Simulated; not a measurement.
Cu2O (Cuprite): equation of state with r2SCAN+D4

**What was measured.**

“Phonons, Nature of Bonding and Their Relation to Anomalous Thermal Expansion Behavior of M2O (M=Au, Ag, Cu)”, 2013, arxiv:1311.4701 quotes, for a bulk crystal of Cu2O: bulk modulus 112 GPa.

Cu2O (Cuprite):

```
CELL_PARAMETERS angstrom
4.26000 0.00000 0.00000
0.00000 4.26000 0.00000
0.00000 0.00000 4.26000
ATOMIC_POSITIONS crystal
Cu 0.75000 0.25000 0.75000
Cu 0.75000 0.75000 0.25000
Cu 0.25000 0.75000 0.75000
Cu 0.25000 0.25000 0.25000
O 0.50000 0.50000 0.50000
O 0.00000 0.00000 0.00000
```

| Property | Result |
| --- | --- |
| Program | unnamed code |
| Task | equation of state |
| Functional | r2SCAN |
| Dispersion | D4 |
| Potentials or basis | built-in PAW |
| Cutoff | 500 eV |
| Density cutoff | 2000 eV |
| k mesh | 6 × 6 × 6 |
| Occupations | fermi-dirac, width 0.05 eV |
| Spin | no spin polarisation |

```json
{
  "Equilibrium volume": "12.62 Å³/atom",
  "Bulk modulus": "132 GPa",
  "Pressure derivative of the bulk modulus": "4.7"
}
```

Energy against volume, from the lowest point:
| volume (Å³/atom) | energy (meV/atom) |
| --- | --- |
| 12.112 | 9.23 |
| 12.369 | 2.21 |
| 12.627 | 0.00 |
| 12.885 | 2.15 |
| 13.142 | 8.13 |
| 13.400 | 17.52 |
| 13.658 | 29.98 |

All runs of the series together: 22 s on 2 threads of Intel(R) Xeon(R) Platinum 8559C (Emerald Rapids) (shared host).

A measured bulk modulus of Cu2O is 112 GPa (quoted in “Phonons, Nature of Bonding and Their Relation to Anomalous Thermal Expansion Behavior of M2O (M=Au, Ag, Cu)”, 2013, arxiv:1311.4701); the calculated 132 GPa misses it by +17.5 %. The fit is for a static lattice scaled at fixed shape and fixed fractional positions.

Caveat: the PAW data sets were made with another functional, which shifts forces and pressure a little; the run has no spin polarisation.
